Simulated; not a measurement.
Runs of the program on EuMn2P2. Symmetry: P-3m1, No. 164, trigonal system. Conventional cell: a = 4.143 Å, b = 4.143 Å, c = 7.034 Å, α = 90.00°, β = 90.00°, γ = 120.00°. Around Eu (site symmetry -3m) lie 6 P at 3.01 Å. Mn (site symmetry 3m) has 4 P at 2.53 to 2.54 Å as nearest neighbours. P (site symmetry 3m) is surrounded by 4 Mn at 2.53 to 2.54 Å.

| level | gap on the mesh (eV) | pressure (GPa) | moment (μB) | relaxed volume (Å³/atom) | largest force (eV/Å) |
| --- | --- | --- | --- | --- | --- |
| PBEsol | none | 0.0 | 10.42 | 16.35 | - |
| BLYP | none | 0.0 | 11.11 | 18.26 | - |
| RPBE | none | 0.0 | (a) | 17.80 | - |
| revPBE | none | 0.0 | 11.06 | 17.61 | 0.01 |
| LDA | none | 0.0 | (b) | 15.80 | 0.01 |

Alike in all rows: task relaxation of cell and atoms; potentials or basis built-in PAW; spin collinear, ferromagnetic start; cell relaxed; k mesh 8 × 8 × 4; cutoff (eV) 420; smearing fermi-dirac 0.05 eV.

Estimate the missing entries.

(a) 11.20; (b) 9.86.

Caveats: the plane-wave basis is chosen anew once the cell has moved, so the energies of steps on either side of that aren't comparable; spin-orbit coupling is left out, which moves the levels of the heavy elements; without U or exact exchange the f levels are misplaced, which can close gaps and shift moments and volumes; only a ferromagnetic start was run, and an antiferromagnetic order may lie lower in energy; the PAW data sets come from PBE, with cores solved anew for the run's functional, which leaves a small shift of forces and pressure; the volume moved by over 15 % (some runs); the electronic state changed during the relaxation (some runs).

A k mesh can miss the band edges, and the runs leave out spin-orbit coupling on Eu.

A gap of «none» marks a metal or a gap under the smearing width.

Runs at the PBE level aren't shown here.

Wall times with 5 atoms in the input: BLYP cell relaxation, 64 s; LDA cell relaxation, 67 s; PBEsol cell relaxation, 69 s; revPBE cell relaxation, 74 s; RPBE cell relaxation, 79 s. They ran on 2 threads of Intel Xeon 6975P-C (Granite Rapids). Launch command: `dft run input.yaml --threads 2 --pin off --max-ram 5632MiB --backend cpu --events-out ev --progress --plain --runs-dir out`. Each time covers all that its run computed. The hosts were shared, so the times are rough. The program was a development build.
